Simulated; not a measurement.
## As: the effect of target pressure

The system is As.

```
As
1.0
     1.88080    1.08588    3.51406
    -1.88080    1.08588    3.51406
     0.00000   -2.17176    3.51406
As
2
Direct
  0.22600 0.22600 0.22600
  0.77400 0.77400 0.77400
```

Alike in all runs:

```yaml
Program: an electronic-structure code
Task: relaxation of cell and atoms
Functional: PBE
Potentials_or_basis: built-in PAW
Cutoff: "420 eV (not typed: the program's choice for these potentials)"
k_mesh: 9 × 9 × 9
Occupations: fermi-dirac, width 0.05 eV
Spin: no spin polarisation
```

Each run relaxes the cell or the atoms first.

```csv
target pressure,relaxed volume (Å³/atom)
0 GPa,22.63
2 GPa,21.45
5 GPa,20.38
10 GPa,?
20 GPa,17.45
30 GPa,16.28
```

What does the run with target pressure 10 GPa give?

Relaxed volume 19.10 Å³/atom.

Worked out: A parabola through the other rows of the relaxed volume, of slope -0.254 Å³/atom per GPa there, gives 19.23 Å³/atom, against the run's 19.10.

Caveats: the plane-wave basis is chosen anew once the cell has moved, so the energies of steps on either side of that aren't comparable; the volume moved by over 15 % (some runs).

Run times: 6 timed runs behind this (PBE cell relaxation; inputs of 2 atoms) took 16 to 22 s of wall time each (median 19 s), on 2 threads of Arm Neoverse V1. Launch command: `dft run input.yaml --threads 2 --pin off --max-ram 5632MiB --backend cpu --events-out ev --progress --plain --runs-dir out`. The hosts were shared, and the program was a development build.
